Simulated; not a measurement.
Runs of the program on BaHCl. Symmetry: P4/nmm, No. 129, tetragonal system. The conventional cell has a = 4.408 Å, b = 4.408 Å, c = 7.202 Å, α = 90.00°, β = 90.00°, γ = 90.00°. Around Ba (site symmetry 4mm) lie 4 H at 2.69 Å. Around Cl (site symmetry 4mm) lie 5 Ba at 3.13 to 3.27 Å and 4 H at 3.35 Å. H (site symmetry -4m2) is surrounded by 4 Ba at 2.69 Å.

```csv
task,level,cell,cutoff (eV),points for each segment of the path,gap on the mesh (eV),pressure (GPa),relaxed volume (Å³/atom),largest force (eV/Å)
relaxation of cell and atoms,PBEsol,relaxed,420,-,3.03,0.0,(b),0.01
relaxation of cell and atoms,LDA,relaxed,420,-,2.72,0.0,(a),0.01
band structure,r2SCAN,as given,500,14,3.65,0.1,-,(c)
band structure,LDA,as given,420,14,2.99,-3.1,-,0.21
band structure,PBEsol,as given,420,14,3.11,-1.6,-,0.28
```

Alike in all rows: potentials or basis built-in PAW; no spin polarisation; k mesh 6 × 6 × 4; smearing fermi-dirac 0.05 eV.

**Question.** Estimate the missing entries.

**Answer.** (a) 21.31; (b) 22.21; (c) 0.37.

Caveats: spin-orbit coupling is left out, which moves the levels of the heavy elements; the PAW data sets come from PBE, with cores solved anew for the run's functional, which leaves a small shift of forces and pressure; the plane-wave basis is chosen anew once the cell has moved, so the energies of steps on either side of that aren't comparable (some runs).

A k mesh can miss the band edges, and the runs leave out spin-orbit coupling on Ba.

Runs at the PBE level aren't shown here.

Wall-clock times with 6 atoms in the input: PBEsol band structure, 16 s; LDA band structure, 22 s; PBEsol cell relaxation, 23 s; LDA cell relaxation, 26 s; r2SCAN band structure, 29 s. They ran on 2 threads of Arm Neoverse V1. Launch command: `dft run input.yaml --threads 2 --pin off --max-ram 5632MiB --backend cpu --events-out ev --progress --plain --runs-dir out`. This isn't a like-for-like benchmark. The hosts were shared, so the times are rough. The program was a development build.
